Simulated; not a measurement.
## Trial inputs on Cr₂C

The reference input for the program (plane-wave DFT with PAW):

```yaml
crystal:
  lattice:
    - [2.815536182, 0.0, 0.0]
    - [-1.407768091, 2.4383258589, 0.0]
    - [0.0, 0.0, 4.23091597]
  atoms:
    - { symbol: Cr, position: [0.66666667, 0.33333333, 0.2467073], spin: 3.0 }
    - { symbol: Cr, position: [0.33333333, 0.66666667, 0.7532927], spin: 3.0 }
    - { symbol: C, position: [0.0, 0.0, 0.5] }
basis:
  ecutwfc: 420
kpoints:
  mp_grid: { grid: [6, 6, 4] }
hamiltonian:
  xc: pbe
scf:
  occupations: { method: gaussian, width: 0.1 }
  lower_state_search: "off"
output:
  forces: true
  stress: true
  eigenvalues: true
  populations: true
magnetization:
  spin_polarized: true
```

Command:

```bash
dft run input.yaml --threads 1 --pin off --max-ram 1331MiB --backend cpu --events-out ev --progress --plain --runs-dir out
```

The run converges in 17 SCF iterations on 24 irreducible k-points: pressure 3.65 GPa, largest force 0.147 eV/Å, no gap, cell moment 0.00 μB. It warns that the starting moments were lost.

Settings here are deliberately varied, not converged. Each trial's input is given as a difference from the reference's; energies are extrapolated to zero smearing where there is one, and pressure is positive in compression. Charged cells sit in a uniform background, and their pressures hang on that convention.

Trial 1:

```diff
 crystal:
   atoms:
-    - { symbol: Cr, position: [0.66666667, 0.33333333, 0.2467073], spin: 3.0 }
-    - { symbol: Cr, position: [0.33333333, 0.66666667, 0.7532927], spin: 3.0 }
+    - { symbol: Cr, position: [0.6666666667, 0.3333333333, 0.2467073] }
+    - { symbol: Cr, position: [0.3333333333, 0.6666666667, 0.7532927] }
+total_charge: 0.5
 kpoints:
-  mp_grid: { grid: [6, 6, 4] }
+  mp_grid: { grid: [3, 3, 1], shift: [0.25, 0.25, 0.25] }
 scf:
-  lower_state_search: "off"
+  convergence: { dr2_threshold: "1e-7 eV" }
 output:
-  populations: true
-magnetization:
-  spin_polarized: true
```

The run converges in 8 SCF iterations on 9 irreducible k-points: pressure 19.35 GPa (with the neutralising background of the charged cell), largest force 0.594 eV/Å, no gap. It warns that the SCF threshold is loose for the stress; that the mesh lowers the symmetry.

Trial 2:

```diff
 crystal:
   atoms:
-    - { symbol: Cr, position: [0.66666667, 0.33333333, 0.2467073], spin: 3.0 }
-    - { symbol: Cr, position: [0.33333333, 0.66666667, 0.7532927], spin: 3.0 }
+    - { symbol: Cr, position: [0.6666666667, 0.3333333333, 0.2467073] }
+    - { symbol: Cr, position: [0.3333333333, 0.6666666667, 0.7532927] }
-basis:
-  ecutwfc: 420
+basis: {}
 scf:
-  lower_state_search: "off"
 output:
-  populations: true
-magnetization:
-  spin_polarized: true
```

The run converges in 6 SCF iterations on 24 irreducible k-points: the reference's energy to 0.01 meV per atom, pressure 3.65 GPa, largest force 0.147 eV/Å, no gap.

Trial 3 (origin moved):

```diff
 crystal:
   atoms:
-    - { symbol: Cr, position: [0.66666667, 0.33333333, 0.2467073], spin: 3.0 }
-    - { symbol: Cr, position: [0.33333333, 0.66666667, 0.7532927], spin: 3.0 }
-    - { symbol: C, position: [0.0, 0.0, 0.5] }
+    - { symbol: Cr, position: [0.8196666667, 0.5673333333, 0.8437073] }
+    - { symbol: Cr, position: [0.4863333333, 0.9006666667, 1.3502927] }
+    - { symbol: C, position: [0.153, 0.234, 1.097] }
 basis:
-  ecutwfc: 420
+  ecutwfc: "16 Ry"
 kpoints:
-  mp_grid: { grid: [6, 6, 4] }
+  mp_grid: { grid: [3, 3, 1] }
 scf:
-  lower_state_search: "off"
+  max_iter: 20
 output:
-  populations: true
-magnetization:
-  spin_polarized: true
```

The run converges in 7 SCF iterations on 3 irreducible k-points: energy 3.38 eV per atom above the reference, pressure 7.20 GPa (unreliable at so low a cutoff), largest force 2.373 eV/Å (unreliable too), no gap. It warns that the cutoff lies under the recommended one, 420 eV for these potentials.

Trial 4:

```diff
 crystal:
   atoms:
-    - { symbol: Cr, position: [0.66666667, 0.33333333, 0.2467073], spin: 3.0 }
-    - { symbol: Cr, position: [0.33333333, 0.66666667, 0.7532927], spin: 3.0 }
+    - { symbol: Cr, position: [0.6666666667, 0.3333333333, 0.2467073] }
+    - { symbol: Cr, position: [0.3333333333, 0.6666666667, 0.7532927] }
 kpoints:
-  mp_grid: { grid: [6, 6, 4] }
+  mp_grid: { grid: [3, 3, 1], shift: [0.25, 0.25, 0.25] }
 scf:
-  occupations: { method: gaussian, width: 0.1 }
-  lower_state_search: "off"
+  occupations: { method: methfessel_paxton, width: 0.027 }
 output:
-  populations: true
 magnetization:
+  initial_magnetization: 3.0
```

The run converges in 15 SCF iterations on 9 irreducible k-points: energy 12.9 meV per atom above the reference, pressure 3.99 GPa, largest force 0.401 eV/Å, no gap, cell moment 0.45 μB. It warns that the state wasn't tested for a lower one; that the mesh lowers the symmetry.

Trial 5:

```diff
 crystal:
   atoms:
-    - { symbol: Cr, position: [0.66666667, 0.33333333, 0.2467073], spin: 3.0 }
-    - { symbol: Cr, position: [0.33333333, 0.66666667, 0.7532927], spin: 3.0 }
+    - { symbol: Cr, position: [0.6666666667, 0.3333333333, 0.2467073] }
+    - { symbol: Cr, position: [0.3333333333, 0.6666666667, 0.7532927] }
 basis:
+  ecutrho_ratio: 4
 kpoints:
-  mp_grid: { grid: [6, 6, 4] }
+  mp_grid: { grid: [3, 1, 3], shift: [0.5, 0.5, 0] }
 hamiltonian:
+  dispersion: none
 scf:
-  occupations: { method: gaussian, width: 0.1 }
-  lower_state_search: "off"
+  occupations: { method: gaussian, width: 0.69 }
+  convergence: { dr2_threshold: "1e-5 eV" }
 output:
-  populations: true
-magnetization:
-  spin_polarized: true
```

The run converges in 6 SCF iterations on 5 irreducible k-points: pressure 10.64 GPa, largest force 3.908 eV/Å, no gap. It warns that the SCF threshold is loose for the forces; that the SCF threshold is loose for the stress; that the mesh lowers the symmetry.

Trial 6:

```diff
 crystal:
   atoms:
-    - { symbol: Cr, position: [0.66666667, 0.33333333, 0.2467073], spin: 3.0 }
-    - { symbol: Cr, position: [0.33333333, 0.66666667, 0.7532927], spin: 3.0 }
+    - { symbol: Cr, position: [0.6666666667, 0.3333333333, 0.2467073] }
+    - { symbol: Cr, position: [0.3333333333, 0.6666666667, 0.7532927] }
 basis:
-  ecutwfc: 420
+  ecutwfc: "9 Ha"
 kpoints:
-  mp_grid: { grid: [6, 6, 4] }
+  mp_grid: { grid: [6, 6, 4], shift: [0.72, 0.63, 0.33] }
 scf:
-  lower_state_search: "off"
 output:
-  populations: true
-magnetization:
-  spin_polarized: true
```

The run converges in 8 SCF iterations on 144 irreducible k-points: energy 1.36 eV per atom above the reference, pressure 5.91 GPa (unreliable at so low a cutoff), largest force 0.538 eV/Å (unreliable too), no gap. It warns that the cutoff lies under the recommended one, 420 eV for these potentials; that the mesh lowers the symmetry.

Run times: 7 timed runs behind this (PBE single point; inputs of 3 atoms) took 1.5 to 9.8 s of wall time each (median 3.3 s), on one thread (processor not recorded). The program was a development build.
